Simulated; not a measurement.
Here is a calculation.

The input input.yaml:

```yaml
crystal:
  lattice:
    - [-5.1085, 3.97895, 2.47825]
    - [5.1085, -3.97895, 2.47825]
    - [5.1085, 3.97895, -2.47825]
  atoms:
    - { symbol: Si, position: [0.1434, 0.89817, 0.04157] }
    - { symbol: Si, position: [0.8566, 0.10183, 0.95843] }
    - { symbol: Si, position: [0.1434, 0.60183, 0.74523] }
    - { symbol: Si, position: [0.8566, 0.39817, 0.25477] }
    - { symbol: O, position: [0.90569, 0.90569, 0.0] }
    - { symbol: O, position: [0.90569, 0.40569, 0.5] }
    - { symbol: O, position: [0.0339, 0.70843, 0.82547] }
    - { symbol: O, position: [0.88296, 0.20843, 0.17453] }
    - { symbol: O, position: [0.12464, 0.7359, 0.23008] }
    - { symbol: O, position: [0.50582, 0.89456, 0.76992] }
    - { symbol: O, position: [0.12464, 0.39456, 0.88874] }
    - { symbol: O, position: [0.50582, 0.2359, 0.11126] }
hamiltonian:
  xc: pbesol
  pseudopotentials: { kind: paw }
kpoints:
  mp_grid: { grid: [6, 6, 6] }
  band_path:
    path:
      - [[0.0, 0.0, 0.0], [-0.3088360411, -0.3088360411, 0.3088360411], [-0.4071693623, -0.21050272, 0.21050272], [-0.5, 0.0, 0.0], [-0.25, -0.25, -0.25], [0.0, -0.5, 0.0], [0.3088360411, -0.6911639589, -0.3088360411], [0.5, -0.5, -0.5], [0.0, 0.0, 0.0], [-0.4016666788, 0.4016666788, -0.4016666788], [0.0, 0.0, -0.5], [-0.25, -0.25, -0.25]]
      - [[-0.5928306377, 0.21050272, -0.21050272], [-0.4016666788, 0.4016666788, -0.4016666788]]
      - [[0.4016666788, -0.4016666788, -0.5983333212], [0.5, -0.5, -0.5]]
    npoints: 10
scf:
  occupations: { method: fermi_dirac, width: 0.05 }
  n_extra_bands: 30
output:
  forces: true
  stress: true
  eigenvalues: true
  fatbands: true
```

Potentials or basis: built-in PAW.

The run is started by

```bash
$ dft run input.yaml --threads 4 --pin off --max-ram 11264MiB --backend cpu --events-out ev --progress --plain --runs-dir out
```

(1) Predict the band gap along the path.

(2) Predict the pressure.

(3) What does it give for the largest force?

(4) What does it give for the band gap on the k mesh?

## Answers

(1) 5.75 eV, indirect (least direct gap 6.03 eV).

(2) 1.0 GPa.

(3) 0.257 eV/Å.

(4) 5.75 eV, indirect (least direct gap 6.03 eV).

Caveat: the pressure holds a Pulay correction of +0.5 GPa for the finite cutoff; the PAW data sets come from PBE, with cores solved anew for the run's functional, which leaves a small shift of forces and pressure.

The PBEsol band structure behind this (12 atoms in its input) took 56 s on 4 threads of Arm Neoverse V2, with a peak memory of 1.1 GiB. The host was shared with other jobs. The program was a development build.
